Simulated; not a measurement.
# MgSe: energy and pressure over a range of volumes

The task here is to estimate one member of a computed series from the others.

Program: an electronic-structure code. Level of theory: DFT PBE, scalar-relativistic. These are calculated values, not measurements.

**The structure to begin with**

Symmetry: P6_3mc, No. 186, hexagonal system. Conventional cell: a = 4.221 Å, b = 4.221 Å, c = 6.817 Å, α = 90.00°, β = 90.00°, γ = 120.00°. Mg (site symmetry 3m) is surrounded by 4 Se at 2.57 to 2.58 Å. Around Se (site symmetry 3m) lie 4 Mg at 2.57 to 2.58 Å.

Coordinates:

```cif
data_structure
_symmetry_space_group_name_H-M 'P6_3mc'
_symmetry_Int_Tables_number 186
_cell_length_a 4.2215
_cell_length_b 4.2215
_cell_length_c 6.8167
_cell_angle_alpha 90.000
_cell_angle_beta 90.000
_cell_angle_gamma 120.000
_cell_volume 105.20
loop_
_atom_site_label
_atom_site_type_symbol
_atom_site_symmetry_multiplicity
_atom_site_Wyckoff_symbol
_atom_site_fract_x
_atom_site_fract_y
_atom_site_fract_z
_atom_site_occupancy
Mg1 Mg 2 b 0.66667 0.33333 0.49831 1
Se1 Se 2 b 0.66667 0.33333 0.87669 1
```

The file gives the conventional cell by its symmetry; the runs use the cell typed in the input.

Atoms are numbered in the order of the input: Mg1, Mg2, Se3, Se4.

The first run:

Input file input.yaml:

```yaml
crystal:
  lattice:
    - [4.1644133652, 0.0, 0.0]
    - [-2.0822066826, 3.6064877661, 0.0]
    - [0.0, 0.0, 6.7245887279]
  atoms:
    - { symbol: Mg, position: [0.6666666667, 0.3333333333, 0.49831224] }
    - { symbol: Mg, position: [0.3333333333, 0.6666666667, 0.99831224] }
    - { symbol: Se, position: [0.6666666667, 0.3333333333, 0.87668776] }
    - { symbol: Se, position: [0.3333333333, 0.6666666667, 0.37668776] }
kpoints:
  mp_grid: { grid: [7, 7, 4] }
  band_path:
    path:
      - [0.0, 0.0, 0.0]
      - [0.5, 0.0, 0.0]
      - [0.3333333333, 0.3333333333, 0.0]
      - [0.0, 0.0, 0.0]
      - [0.0, 0.0, 0.5]
      - [0.5, 0.0, 0.5]
      - [0.3333333333, 0.3333333333, 0.5]
      - [0.0, 0.0, 0.5]
      - [0.5, 0.0, 0.5]
    npoints: 5
scf:
  occupations: { method: fermi_dirac, width: 0.01 }
hamiltonian:
  xc: pbe
  pseudopotentials: { kind: all_electron, lapw: { basis_error: 0.0005 } }
output:
  forces: true
  stress: true
  eigenvalues: true
```

Started as:

```
> dft run input.yaml --threads 1 --pin off --max-ram 6144MiB --backend cpu --events-out ev --progress --plain --runs-dir out
```

Among the steps run: Volume × 0.96, LAPW; Volume × 0.96, PAW; Volume × 0.96, crystal datasets; Volume × 0.99, LAPW; Volume × 0.99, PAW; Volume × 0.99, crystal datasets; Volume × 1.02, LAPW; Volume × 1.02, PAW; Volume × 1.02, crystal datasets; Volume × 1.06, LAPW; Volume × 1.06, PAW; Volume × 1.06, crystal datasets.

One table of the session follows, with a row left open; its other results are not shown here.

It belongs to the step «Fits». 

```
          method  volume (Å³/atom)  gap on the k mesh (eV)  largest force (eV/Å)
            LAPW            25.249                    2.84                 0.015
            LAPW            26.038                    2.71                 0.012
            LAPW            26.827                    2.58                 0.009
            LAPW            27.879                    2.41                 0.005
             PAW            25.249                       ?                     ?
             PAW            26.038                    2.71                 0.012
             PAW            26.827                    2.58                 0.009
             PAW            27.879                    2.42                 0.005
crystal datasets            25.249                    2.84                 0.015
crystal datasets            26.038                    2.71                 0.012
crystal datasets            26.827                    2.58                 0.009
crystal datasets            27.879                    2.41                 0.005
```

Estimate the missing values for PAW, 25.249.

**Answer.** gap on the k mesh (eV): 2.85; largest force (eV/Å): 0.016. In the column «gap on the k mesh (eV)» it is the highest.

To keep in mind: Warnings in the runs' records: crystal datasets made.

Timing: 12 timed runs behind this (inputs of 4 atoms) took 5.6 to 42 s of wall time each (median 9.2 s), on one thread of Intel Xeon Platinum 8488C (Sapphire Rapids). The hosts were shared, so the times are rough. The program was a development build.
